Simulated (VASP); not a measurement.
Runs of VASP 6.6.1 on YN. The structure is cubic, space group F-43m (No. 216). Conventional cell: a = 5.296 Å, b = 5.296 Å, c = 5.296 Å, α = 90.00°, β = 90.00°, γ = 90.00°. Y (site symmetry -43m) is surrounded by 4 N at 2.29 Å. N (site symmetry -43m) is surrounded by 4 Y at 2.29 Å. The cell comes from a database or a generator and needn't be the stable form of this composition.

```tsv
task	level	potentials or basis	spin	cell	k mesh	cutoff (eV)	smearing	cutoff of the response function	frequency points	empty bands	GW scheme	GW iterations	mesh quality	gap on the mesh (eV)	pressure (GPa)
single point	PBE	VASP PAW PBE potentials, release 64 (Y_sv, N)	off	as given	9 × 9 × 9	900	gaussian 0.02 eV	-	-	-	-	-	not flagged	2.09	-1.1
single point	LDA	VASP PAW LDA potentials, release 64 (Y_sv, N)	SOC, no magnetisation	as given	9 × 9 × 9	750	gaussian 0.02 eV	-	-	-	-	-	not flagged	-	(a)
single point	PBE	VASP PAW PBE potentials, release 64 (Y_sv_GW, N_GW)	off	as given	5 × 5 × 5	450	gaussian 0.02 eV	-	-	-	-	-	not flagged	2.24	-
single point	PBE	VASP PAW PBE potentials, release 64 (Y_sv, N)	off	atoms moved at random, drawn with an rms of 0.05 Å	9 × 9 × 9	520	fermi-dirac 0.05 eV	-	-	-	-	-	not flagged	2.08	-1.2
```

Fill in the values left out.

(a) -7.0.

Caveats: an odd mesh through Γ misses points on the zone boundary, where band edges often lie (some runs); the cutoff is under 1.25 times the usual one of these potentials, so pressure, stress and relaxed cells hold a basis-set (Pulay) error (some runs).

A k mesh can miss the band edges, and rows without SOC leave out spin-orbit coupling on Y.

Wall-clock times with 2 atoms in the input: PBE single point (3 runs), 5.4 s to 2.1 min each; LDA single point with spin-orbit coupling, 2.4 min. They ran on one MPI rank of various Intel Xeon processors. Launch command of the longest: `mpirun -np 1 vasp_ncl > vasp.out`. This isn't a like-for-like benchmark. The hosts were shared, so the times are rough.
